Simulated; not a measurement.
**WN2 (P-6m2)**

Computed with DFT PBE, scalar-relativistic, plane waves, PAW.

Cutoff 420 eV; k points 12×12×8 on the computed 3-atom cell (Γ-centred); Gaussian smearing, width 0.02 eV; no spin polarisation.

The structure is relaxed at this level of theory with its symmetry kept. Whether it is the stable form of this composition wasn't checked.

```cif
data_structure
_symmetry_space_group_name_H-M 'P-6m2'
_symmetry_Int_Tables_number 187
_cell_length_a 2.9253
_cell_length_b 2.9253
_cell_length_c 3.9126
_cell_angle_alpha 90.000
_cell_angle_beta 90.000
_cell_angle_gamma 120.000
_cell_volume 29.00
loop_
_atom_site_label
_atom_site_type_symbol
_atom_site_symmetry_multiplicity
_atom_site_Wyckoff_symbol
_atom_site_fract_x
_atom_site_fract_y
_atom_site_fract_z
_atom_site_occupancy
W1 W 1 f 0.66667 0.33333 0.50000 1
N1 N 2 g 0.00000 0.00000 0.81825 1
```

Q: Formation energy from the elements' standard states (uncorrected)?

A: -0.255 eV/atom.

Q: Kohn–Sham band gap?

A: 1.08 eV, indirect from H to (0.268, 0.268, -0.500).

Q: Löwdin character of the top 1 eV of the valence band?

A: W 5d 58 %, N 2p 40 %.

Q: Löwdin character of the lowest 1 eV of the conduction band?

A: W 5d 63 %, N 2p 25 %, N 2s 8 %.

Q: Electron masses at the edge by Cartesian direction of the standard setting (m_e; degenerate bands sorted by energy; no spin-orbit coupling)?

A: x: 0.33; y: 0.48; z: 1.3.

Q: Hole masses at the edge by Cartesian direction of the standard setting (m_e; degenerate bands sorted by energy; no spin-orbit coupling)?

A: x: 0.51; y: 0.51; z: 0.36.

Q: Bulk modulus?

A: 341 GPa.

Q: Its pressure derivative?

A: 4.3.

Q: Electronic dielectric constant xx, yy, zz of the standard setting (independent particles)?

A: 15.8, 15.8, 12.2.

Q: Bader charges (e)?

A: W (1 in the cell) 1.82, N (2 in the cell) -0.91.

Spin-orbit coupling is left out, which matters for the bands of heavy elements.

Timing: 14 of the runs behind this took 3.5 s to 1.7 min of wall time each (median 39 s), on one thread of Arm Neoverse V1 or Intel Xeon at 2.5 GHz (Skylake/Cascade Lake), where recorded. Among them: PBE fixed-volume relaxation (7 runs), 37 to 47 s each; PBE cell relaxation, 70 s; PBE single point, 86 s. Launch command of the longest: `dft run input.yaml --threads 1 --pin off --max-ram 2560MiB --backend cpu --events-out ev --progress --plain --runs-dir out`. Each time covers all that its run computed. Some hosts were shared with other jobs. The program was a development build.
